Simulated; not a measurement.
**ScIr: what symmetry allows forces and stress to be**

```
Sc Ir
1.0
     3.20600    0.00000    0.00000
     0.00000    3.20600    0.00000
     0.00000    0.00000    3.20600
Sc Ir
1 1
Direct
  0.50000 0.50000 0.50000
  0.00000 0.01404 0.00000
```

The calculation used DFT PBE, scalar-relativistic, plane waves, PAW.

Settings: cutoff 420 eV, Γ-centred mesh 12×12×12 on the computed 2-atom cell, Gaussian smearing of 0.10 eV; no spin polarisation.

This distorted cell has space group P4mm, with 8 operations.

Q: Without a calculation: in which directions can each atom feel a force?

A: A force must be left unchanged by every operation that keeps its atom in place, so it lies in the space that those operations leave fixed. Atoms that the group maps onto each other feel forces of one size.
```json
{"atom": "Sc1", "site symmetry": "4mm", "operations at the site": "8", "equivalent to atom": "1", "allowed force (Cartesian)": "along (0.00, 1.00, 0.00)"}
{"atom": "Ir2", "site symmetry": "4mm", "operations at the site": "8", "equivalent to atom": "2", "allowed force (Cartesian)": "along (0.00, 1.00, 0.00)"}
```

That leaves 2 independent force components of 6, tied by 1 condition that the forces sum to zero, so 1 remains. A relaxation in this cell that keeps the symmetry moves the atoms in these directions alone.

Q: And the stress tensor?

A: It must be invariant under the point group, which leaves 2 independent components: yz, xz, xy vanish; xx = zz.

Q: Do the computed values obey this?

A: Yes. Forces (eV/Å):
```
Sc1  0.000  0.273  0.000
Ir2  0.000 -0.273  0.000
```

Stress (GPa, compression positive, xx yy zz yz xz xy): 3.83 3.69 3.83 0.00 0.00 0.00. The program imposes the same operations on density, forces and stress, so this confirms the analysis and is no independent test of the calculation.

Spin–orbit coupling is left out, which can shift energies with elements as heavy as these.

Timing: the PBE single point behind this (2 atoms in its input) took 20 s of wall time on one thread (processor not recorded). The command was `dft run input.yaml --threads 1 --pin off --max-ram 1331MiB --backend cpu --events-out ev --progress --plain --runs-dir out`. The program was a development build.
